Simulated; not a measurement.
Runs of the program on Ge. The structure is tetragonal, space group P4_32_12 (No. 96). The conventional cell has a = 5.930 Å, b = 5.930 Å, c = 6.980 Å, α = 90.00°, β = 90.00°, γ = 90.00°. Ge (site symmetry 1) is surrounded by 4 Ge at 2.44 to 2.55 Å. Ge (site symmetry 2) has 4 Ge at 2.44 to 2.55 Å as nearest neighbours. This isn't the form of Ge at room conditions, which is diamond.

```tsv
level	cutoff (eV)	gap on the mesh (eV)	pressure (GPa)	relaxed volume (Å³/atom)
LDA	420	(c)	0.0	19.87
PBEsol	420	(b)	0.0	20.38
RPBE	420	0.55	0.0	(a)
revPBE	420	0.56	0.0	22.01
r2SCAN	500	0.98	0.0	20.90
BLYP	420	0.35	0.0	23.65
```

Alike in all rows: task relaxation of cell and atoms; potentials or basis built-in PAW; no spin polarisation; cell relaxed; k mesh 5 × 5 × 4; smearing fermi-dirac 0.05 eV.

Q: Estimate the missing entries.

A: (a) 22.23; (b) 0.61; (c) 0.66.

Caveats: odd divisions of the mesh miss points on the zone boundary, where band edges often lie, so the gap on the mesh can be too wide; the plane-wave basis is chosen anew once the cell has moved, so the energies of steps on either side of that aren't comparable; the PAW data sets come from PBE, with cores solved anew for the run's functional, which leaves a small shift of forces and pressure; the volume moved by over 15 % (some runs).

A k mesh can miss the band edges, and the runs leave out spin-orbit coupling on Ge.

Runs at the PBE level aren't shown here.

Wall-clock times with 12 atoms in the input: LDA cell relaxation, 69 s; PBEsol cell relaxation, 94 s; revPBE cell relaxation, 94 s; BLYP cell relaxation, 2.3 min; RPBE cell relaxation, 2.4 min; r2SCAN cell relaxation, 3.3 min. They ran on 4 threads of Arm Neoverse V1. This isn't a like-for-like benchmark. The hosts were shared, and the program was a development build.
